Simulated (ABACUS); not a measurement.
**MnAu: single point with PBE**

Crystal: MnAu.

```
Au Mn
1.0
     3.20776    0.00000    0.00000
     0.00000    3.20776    0.00000
     0.00000    0.00000    3.20776
Au Mn
1 1
Direct
  0.00000 0.00000 0.00000
  0.50000 0.50000 0.50000
```

The cell comes from a database or a generator and needn't be the stable form of this composition.

* Program: ABACUS 3.10.1
* Task: single point
* Functional: PBE
* Potentials or basis: PseudoDojo NC SR 0.4.1 PBE standard
* Cutoff: 1361 eV
* Density cutoff: 5442 eV
* Basis: TZDP LCAO (the cutoffs set its grid)
* k mesh: 8 × 8 × 8
* Occupations: fermi-dirac, width 0.05 eV
* Spin: collinear spin, ferromagnetic start
* Starting moments: [0.0, 4.0] μB
* Orbital files: Au Au_confined-atom_7au_4s3p3d1f.orb, Mn Mn_confined-atom_7au_4s3p3d1f.orb
* Radial cutoff of the potentials (pseudo_rcut): 10 bohr
* SCF threshold on the density: 1e-07
* Max SCF steps: 100
* Eigensolver: genelpa
* Mixing: broyden
* Mixing share: 0.4
* Symmetry key: 1

| Property | Result |
| --- | --- |
| Pressure | 1.7 GPa |
| Band gap on the k mesh | none (metal or under the smearing width) |
| Net moment | 4.12 μB per cell |
| Absolute moment | 4.29 μB per cell |
| Site moments | Au -0.06; Mn +4.18 μB |
| Mulliken charges | Au -0.21; Mn +0.21 e |

Levels at points of the mesh, in eV from the Fermi level:
Spin up:
| k point | band 15 | band 16 | band 17 | band 18 | band 19 | band 20 | band 21 | band 22 | band 23 |
| --- | --- | --- | --- | --- | --- | --- | --- | --- | --- |
| (0.00, 0.00, 0.00) | -2.48 | -2.48 | -1.60 | -1.60 | -1.60 | 6.18 | 6.18 | 6.18 | 11.51 |
| (0.50, 0.00, 0.00) | -3.50 | -2.80 | -2.80 | -2.30 | -2.21 | -1.38 | 12.06 | 12.06 | 12.10 |
| (0.50, 0.50, 0.00) | -2.40 | -2.05 | -1.37 | -1.37 | -0.91 | -0.91 | 2.41 | 5.02 | 12.89 |
| (0.50, 0.50, 0.50) | -3.02 | -3.02 | -2.03 | -2.03 | 3.20 | 5.47 | 5.47 | 5.47 | 5.48 |
Spin down:
| k point | band 12 | band 13 | band 14 | band 15 | band 16 | band 17 | band 18 | band 19 |
| --- | --- | --- | --- | --- | --- | --- | --- | --- |
| (0.00, 0.00, 0.00) | -3.98 | -3.98 | -3.98 | 0.95 | 0.95 | 1.95 | 1.95 | 1.95 |
| (0.50, 0.00, 0.00) | -4.53 | -4.00 | -3.73 | -2.13 | 0.10 | 0.67 | 0.67 | 1.54 |
| (0.50, 0.50, 0.00) | -4.79 | -3.01 | -1.48 | -0.59 | -0.59 | 1.27 | 1.98 | 1.98 |
| (0.50, 0.50, 0.50) | -2.97 | -2.97 | -1.18 | -1.18 | -1.18 | 2.33 | 2.33 | 3.12 |

Run time: 17 s on 4 MPI ranks on AMD EPYC 9B14 (Zen 4), with other jobs on the host, peak memory 0.6 GiB a rank.

Caveat: the atomic orbitals were generated for these runs and aren't a published set; Mulliken charges move with the basis; the basis of atomic orbitals isn't converged, which shifts pressures, moduli and gaps. The run has no spin-orbit coupling, so splittings on Au are missing.
